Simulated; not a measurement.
AlBW:

```xyz
6
Lattice="1.6030 -6.9587 0.0000 1.6030 6.9587 0.0000 0.0000 0.0000 3.1044" Properties=species:S:1:pos:R:3 pbc="T T T"
W     1.6030   -5.7003    0.7761
W     1.6030    5.7003    2.3283
Al    1.6030    2.7816    2.3283
Al    1.6030   -2.7816    0.7761
B     1.6030    0.4804    2.3283
B     1.6030   -0.4804    0.7761
```

The cell comes from a database or a generator and needn't be the stable form of this composition.

| Property | Result |
| --- | --- |
| Program | unnamed code |
| Task | single point |
| Functional | PBE |
| Potentials or basis | built-in PAW |
| Cutoff | 420 eV (not typed: the program's choice for these potentials) |
| k mesh | 9 × 9 × 9 |
| Occupations | fermi-dirac, width 0.05 eV |
| Spin | no spin polarisation |

On this cell: pressure 3.7 GPa; largest force 0.089 eV/Å; band gap on the k mesh none (metal or under the smearing width).

The same run follows on a disturbed copy (atoms moved at random, drawn with an rms of 0.05 Å):

```xyz
6
Lattice="1.6030 -6.9587 0.0000 1.6030 6.9587 0.0000 0.0000 0.0000 3.1044" Properties=species:S:1:pos:R:3 pbc="T T T"
W     1.6196   -5.7423    0.7755
W     1.6220    5.7213    2.2949
Al    1.6259    2.7526    2.3569
Al    1.6030   -2.7406    0.7690
B     1.5604    0.4990    2.3523
B     1.5740   -0.4400    0.8313
```

Q: What does the disturbed cell give?

A: The energy (extrapolated to zero smearing) moves by +21.6 meV/atom; pressure 6.1 GPa; largest force 1.262 eV/Å; band gap on the k mesh none (metal or under the smearing width).

Forces in eV/Å, atoms in the order of the input:
```
W   -0.531  1.137  0.140
W   -0.499 -0.390  0.861
Al  -0.137  0.507 -0.268
Al   0.154 -0.451  0.058
B    0.547 -0.353  0.067
B    0.466 -0.450 -0.857
```

Stress tensor (GPa, compression positive):
```
 5.48 -0.28 -0.36
-0.28  7.84 -0.06
-0.36 -0.06  4.95
```

Time and hardware: of two timed runs behind this (PBE single point; inputs of 6 atoms), the shorter took 15 s of wall time and the longer 51 s, on 2 threads of AMD EPYC (Zen 3). Launch command: `dft run input.yaml --threads 2 --pin off --max-ram 5632MiB --backend cpu --events-out ev --progress --plain --runs-dir out`. The hosts were shared with other jobs. The program was a development build.
